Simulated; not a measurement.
Crystal: ZrTiN2.

```xyz
4
Lattice="3.1587 0.0000 0.0000 0.0000 3.1587 0.0000 0.0000 0.0000 4.4597" Properties=species:S:1:pos:R:3 pbc="T T T"
Zr    0.0000    0.0000    0.0000
Ti    1.5794    1.5794    2.2298
N     1.5794    1.5794    0.0000
N     0.0000    0.0000    2.2298
```

The cell comes from a database or a generator and needn't be the stable form of this composition.

Base run:

| Item | Value |
| --- | --- |
| Program | unnamed code |
| Functional | PBEsol |
| Potentials or basis | built-in PAW |
| Cutoff | 420 eV (not typed: the program's choice for these potentials) |
| k mesh | 8 × 8 × 6 |
| Occupations | fermi-dirac, width 0.05 eV |
| Spin | no spin polarisation |
| Hubbard terms | Ti d U = 1 eV, Zr d U = 1 eV |

Its results: band gap on the k mesh none (metal or under the smearing width); pressure -8.7 GPa.

**Question.** After a change of settings the same cell gave: band gap on the k mesh none (metal or under the smearing width); pressure 4.4 GPa. Which change was it?
A. hubbard terms from Ti d U = 1 eV, Zr d U = 1 eV to Ti d U = 6 eV, Zr d U = 6 eV
B. hubbard terms from Ti d U = 1 eV, Zr d U = 1 eV to Ti d U = 8 eV, Zr d U = 8 eV
C. hubbard terms from Ti d U = 1 eV, Zr d U = 1 eV to none; hubbard projectors from ortho-atomic (the default) to none

**Answer.** B.

Caveats: U without spin polarisation on a metal has little footing; the PAW data sets come from PBE, with cores solved anew for the run's functional, which leaves a small shift of forces and pressure; the density of states is complete only up to the lowest level of the last band computed.

Time and hardware: 8 timed runs behind this (inputs of 4 atoms) took 1.8 to 3.1 s of wall time each (median 3 s), on 2 threads of AMD EPYC 9R45 (Zen 5). Launch command: `dft run input.yaml --threads 2 --pin off --max-ram 5632MiB --backend cpu --events-out ev --progress --plain --runs-dir out`. The hosts were shared, so the times are rough. The program was a development build.
